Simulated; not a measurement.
Input file:

```yaml
crystal:
  lattice:
    - [-3.1000880078, 3.1000880078, 1.7475234122]
    - [3.101004379, -3.101004379, 1.750821521]
    - [3.0177530774, 3.0186694486, -1.7491724666]
  atoms:
    - { symbol: In, position: [0.2800156712, 0.7800156712, 0.5600313424] }
    - { symbol: Sb, position: [-0.0300156712, -0.0300156712, -0.0600313424] }
basis:
  ecutwfc: 420
kpoints:
  mp_grid: { grid: [12, 12, 12] }
hamiltonian:
  xc: pbe
scf:
  occupations: { method: gaussian, width: 0.1 }
output:
  forces: true
  stress: true
  eigenvalues: true
  write_density: true
  write_potential: true
  elf: true
  volumetric_format: npy
```

Launched with
```bash
dft run input.yaml --threads 1 --pin off --max-ram 1331MiB --backend cpu --events-out ev --progress --plain --runs-dir out
```

Computed with DFT PBE, scalar-relativistic, plane waves, PAW.

From the run's log, abridged (iterations and final results):

```
SCF iter   1: F=—  HF=-12081.967790 eV  |F-HF|=—  |Δ(HF+E_count)|=         —  Δρ=1.38e-3  dr2=1.64e-3  ethr=1.77e-3  ⟨swp⟩=5.8  Hψ=43497  notcnv=0
SCF iter   2: F=—  HF=-12081.966062 eV  |F-HF|=—  |Δ(HF+E_count)|=   1.73e-3  Δρ=8.41e-4  dr2=7.66e-4  ethr=5.86e-6  ⟨swp⟩=2.3  Hψ=18918  notcnv=0
SCF iter   3: F=—  HF=-12081.966057 eV  |F-HF|=—  |Δ(HF+E_count)|=   5.24e-6  Δρ=4.26e-4  dr2=1.36e-4  ethr=2.74e-6  ⟨swp⟩=2.1  Hψ=12787  notcnv=0
SCF iter   4: F=—  HF=-12081.966037 eV  |F-HF|=—  |Δ(HF+E_count)|=   1.96e-5  Δρ=2.42e-4  dr2=2.84e-5  ethr=4.87e-7  ⟨swp⟩=2.0  Hψ=9870  notcnv=0
SCF iter   5: F=—  HF=-12081.966031 eV  |F-HF|=—  |Δ(HF+E_count)|=   6.21e-6  Δρ=4.83e-5  dr2=2.53e-6  ethr=1.01e-7  ⟨swp⟩=2.0  Hψ=14422  notcnv=0
SCF iter   6: F=—  HF=-12081.966031 eV  |F-HF|=—  |Δ(HF+E_count)|=   2.55e-7  Δρ=1.67e-5  dr2=1.65e-7  ethr=9.03e-9  ⟨swp⟩=2.0  Hψ=12838  notcnv=0
SCF iter   7: F=-12081.966031 eV  HF=-12081.966031 eV  |F-HF|=1.94e-8  |Δ(HF+E_count)|=   5.91e-9  Δρ=7.00e-6  dr2=3.05e-8  ethr=3.57e-10  ⟨swp⟩=9.8  Hψ=55260  notcnv=0
SCF 1 converged in 7 iterations: F = -12081.966031 eV  dr2 = 3.05e-8
SCF converged after 7 iterations
Free energy (F): -12081.966031 eV
Harris-Foulkes:  -12081.966031 eV  (|F-HF|=1.94e-8)
Internal energy: -12081.959505 eV  (E = F + TS)
E sigma→0 (E₀):  -12081.962768 eV
Entropy (-TS):   -0.006526 eV (-3.263 meV/atom)
Fermi energy:    8.000141 eV
--- Per-component energies (eV) ---
  E_band       = -246.567804
  E_kinetic    = 446.260558
  E_local      = -2927.583937  (includes V_loc(G=0)·N_el)
  E_nonlocal   = 728.209781
  E_hartree    = 1247.326384
  E_xc         = -352.852578
  E_vxc        = -194.118335  (∫ρ·V_xc dr)
  E_paw        = -8727.869240  (= ΣΔE_a)
  E_vpaw       = -793.997143  (= ΣTr[D̂ρ^β])
  E_aug_tail   = 0.000024  (compensation charges beyond the density's cutoff)
  E_ewald      = -2495.450498
  E_smearing   = -0.006526  (= −TS)
--- Forces (eV/Å), atoms counted from 1 ---
  atom   1  In    -0.65091534    -0.65091534     0.00000000
  atom   2  Sb     0.65091496     0.65091496     0.00000000
--- Stress (GPa, compression-positive) ---
       -0.538326       0.150516      -1.293118
        0.150516      -0.538326       1.293118
       -1.293118       1.293118      -3.696737
  P = ⅓ Tr σ = -1.5911 GPa (-15.911 kbar)
--- Band table (eV; the first three rows and the last of 476) ---
  k-point 0: bands = ["-20.9604", "-20.9282", "-20.9140", "-20.8991", "-20.8933", "-6.7417", "-6.6255", "-6.6119", "-6.5817", "-6.5693", "-2.6575", "4.7059", "5.9620", "6.9249", "10.7002", "11.0153", "14.0545", "14.7952"]
  k-point 1: bands = ["-20.9604", "-20.9282", "-20.9139", "-20.8992", "-20.8932", "-6.7412", "-6.6267", "-6.6110", "-6.5810", "-6.5695", "-2.6195", "4.4176", "6.0109", "7.0947", "10.8931", "10.9727", "13.6612", "14.5061"]
  k-point 2: bands = ["-20.9604", "-20.9282", "-20.9138", "-20.8992", "-20.8929", "-6.7401", "-6.6300", "-6.6086", "-6.5792", "-6.5700", "-2.5098", "3.7831", "6.1524", "7.4377", "10.8536", "11.2731", "12.9342", "14.1275"]
  k-point 475: bands = ["-20.9602", "-20.9276", "-20.9135", "-20.9003", "-20.8902", "-6.7340", "-6.7043", "-6.5748", "-6.5736", "-6.5559", "-1.1053", "2.2648", "4.3128", "4.8216", "10.2957", "12.4280", "15.8446", "16.3693"]
```

The calculation finished and met its thresholds.

Run time: the PBE single point behind this (2 atoms in its input) needed 28 s of wall time on one thread (processor not recorded). The program was a development build.
